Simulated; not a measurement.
The system is VIr.

```
Ir V
1.0
     2.76974    0.00000    0.00000
     0.00000    2.76974    0.00000
     0.00000    0.00000    3.65100
Ir V
1 1
Cartesian
  0.0000 0.0000 0.0000
  1.3849 1.3849 1.8255
```

Program: an electronic-structure code. Alike in all runs: task single point; potentials or basis built-in PAW; cell as given; k mesh 10 × 10 × 7; cutoff (eV) 420.

Task: Order these runs on this cell by their pressure, lowest first.
A. level PBE; spin collinear, ferromagnetic start; smearing gaussian 0.1 eV
B. level LDA; spin collinear, ferromagnetic start; smearing gaussian 0.02 eV
C. level LDA+U; spin collinear, program default start; U Ir d U = 7.0 eV, V d U = 1.0 eV; smearing gaussian 0.05 eV; hubbard projectors ortho-atomic (the default); double counting fll (the default)

Result: B (-16.9 GPa), C (-14.2 GPa), A (-2.1 GPa).

Caveats: the PAW data sets come from PBE, with cores solved anew for the run's functional, which leaves a small shift of forces and pressure (some runs); the starting moments weren't kept (some runs); so large a pressure means that the cell lies far from this level's equilibrium, or that cutoff or potentials fall short (some runs); the magnetic or orbital state may not be the lowest (some runs); the U is typed as a test and isn't derived for this compound (some runs).

Wall-clock times with 2 atoms in the input: LDA single point, 5 s; PBE single point, 5.3 s; LDA+U single point, 12 s. They ran on 2 threads of Arm Neoverse V1. Launch command: `dft run input.yaml --threads 2 --pin off --max-ram 5632MiB --backend cpu --events-out ev --progress --plain --runs-dir out`. Each time covers all that its run computed. The hosts were shared, so the times are rough. The program was a development build.
